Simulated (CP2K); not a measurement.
The system is Al2O3.

```xyz
10
Lattice="5.0680 0.0000 0.0000 2.5941 4.6829 0.0000 -1.7791 -1.2736 4.4353" Properties=species:S:1:pos:R:3 pbc="T T T"
Al   -0.0720    0.5786    2.7236
Al    5.8854    3.0607    1.5663
Al    1.3221    0.1641    0.4010
Al    4.4686    2.7630    3.9642
O     1.3099    1.3526    1.5274
O     7.1303    4.1677    1.0009
O     5.1562    3.6218    0.8063
O     4.4246    2.1499    2.9521
O     3.7354   -0.6399    3.4315
O     1.1226   -0.1721    3.8033
```

The cell comes from a database or a generator and needn't be the stable form of this composition.

The cell isn't the ideal one: all atoms moved at random.

Base run:

| Property | Result |
| --- | --- |
| Program | CP2K 2026.2 |
| Functional | PBEsol |
| Potentials or basis | POTENTIAL_UZH Al GTH-PBE-q3, O GTH-PBE-q6; DZVP-MOLOPT-PBE-GTH basis |
| Density cutoff | 11565 eV |
| k mesh | 5 × 5 × 5 |
| Occupations | fermi-dirac, width 0.05 eV |
| Spin | no spin polarisation |

Its results: band gap on the k mesh 3.20 eV, direct; pressure 79.0 GPa; largest force 55.816 eV/Å.

**Question.** The run is repeated on the same cell with these changes: functional from PBEsol to revPBE. What comes out?

**Answer.** Band gap on the k mesh 3.46 eV, direct; pressure 80.4 GPa; largest force 55.346 eV/Å.

revPBE binds less tightly than PBEsol, so the same cell stands under more pressure.

Caveats: the cell as given lies far from equilibrium; the potentials were made for another functional, which shifts forces and pressure; the basis of atomic orbitals isn't converged, which shifts pressures, moduli and gaps.

Time and hardware: two timed runs behind this (inputs of 10 atoms) needed 2.5 min of wall time each, on one thread of Arm Neoverse V1. Launch command: `OMP_NUM_THREADS=1 cp2k.psmp -i al2o3_charges.inp -o al2o3_charges.out`. The hosts were shared with other jobs.
